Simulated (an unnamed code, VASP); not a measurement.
## Al3Au: VASP beside the unnamed code

Contents of INCAR:

```
SYSTEM = Al3Au
ALGO = Normal
EDIFF = 1E-7
ENCUT = 520
GGA = PS
ISIF = 2
ISMEAR = -1
LASPH = .TRUE.
LCHARG = .FALSE.
LREAL = .FALSE.
LWAVE = .FALSE.
NBANDS = 18
NELM = 60
PREC = Accurate
SIGMA = 0.05
```

KPOINTS

```
k-points
0
G
  9 9 9
  0 0 0
```

The input POSCAR:

```
Al3Au
1.0
   -2.0253330000      2.0253330000      4.0566000000
    2.0253330000     -2.0253330000      4.0566000000
    2.0253330000      2.0253330000     -4.0566000000
Au Al
1 3
Direct
    0.0070780000     -0.0048260000      0.0021410000
    0.5089980000      0.5075990000     -0.0002510000
    0.2526120000      0.7598880000      0.4943870000
    0.7382920000      0.2419320000      0.4866300000
```

The input input.yaml:

```yaml
crystal:
  lattice:
    - [-2.025333, 2.025333, 4.0566]
    - [2.025333, -2.025333, 4.0566]
    - [2.025333, 2.025333, -4.0566]
  atoms:
    - { symbol: Au, position: [0.007078, -0.004826, 0.002141] }
    - { symbol: Al, position: [0.508998, 0.507599, -0.000251] }
    - { symbol: Al, position: [0.252612, 0.759888, 0.494387] }
    - { symbol: Al, position: [0.738292, 0.241932, 0.48663] }
hamiltonian:
  xc: pbesol
  pseudopotentials: { kind: paw }
kpoints:
  mp_grid: { grid: [9, 9, 9] }
scf:
  occupations: { method: fermi_dirac, width: 0.05 }
output:
  forces: true
  stress: true
  eigenvalues: true
```

Change from the starting cell: atoms moved at random, drawn with an rms of 0.05 Å.

Alike in both runs: task single point; functional PBEsol; k mesh 9 × 9 × 9; occupations fermi-dirac, width 0.05 eV; no spin polarisation.

```csv
,VASP,unnamed code
version,VASP 6.6.1,unnamed code
potentials or method,"VASP PAW PBE potentials, release 64 (Au, Al)",unnamed-code PAW
plane-wave cutoff (eV),520,420
valence electrons in the cell,20,28
```

The unnamed code gave:

```
gap on the k mesh at the Fermi level (eV)       : none
pressure (GPa)                                  : -2.4
largest component of the traceless stress (GPa) : 0.43
rms of the force components (eV/Å)              : 0.111
```

Problem. Estimate VASP's values.

Solution. gap on the k mesh at the Fermi level (eV): none; pressure (GPa): -2.5; largest component of the traceless stress (GPa): 0.43; rms of the force components (eV/Å): 0.112.

Atom by atom the forces differ by 0.001 eV/Å (rms over components). A gap of «none» marks a metal or a gap that the smearing closes. The functional is the same, so the differences come from potentials, cutoffs and numerics. The two sets of potentials don't hold the same shells in valence.

Caveats: the PAW data sets were made with another functional, which shifts forces and pressure a little (VASP); the PAW data sets come from PBE, with cores solved anew for the run's functional, which leaves a small shift of forces and pressure (unnamed code). The runs have no spin-orbit coupling, so splittings on Au are missing.

Cost of the runs:

|  | VASP | unnamed code |
| --- | --- | --- |
| wall time | not given | 28 s |
| run on | 1 core | 1 thread |
| processor | Intel Xeon 6975P-C (Granite Rapids) | Intel Xeon at 2.3 GHz |
| launch command | `mpirun -np 1 vasp_std > vasp.out` | `dft run input.yaml --threads 1 --pin off --max-ram 3584MiB --backend cpu --events-out ev --progress --plain --runs-dir out` |

Each run was timed once on a host shared with other jobs, which can slow it. A time includes anything else that the run computed. The unnamed code was a development build. These times show the scale of the cost.
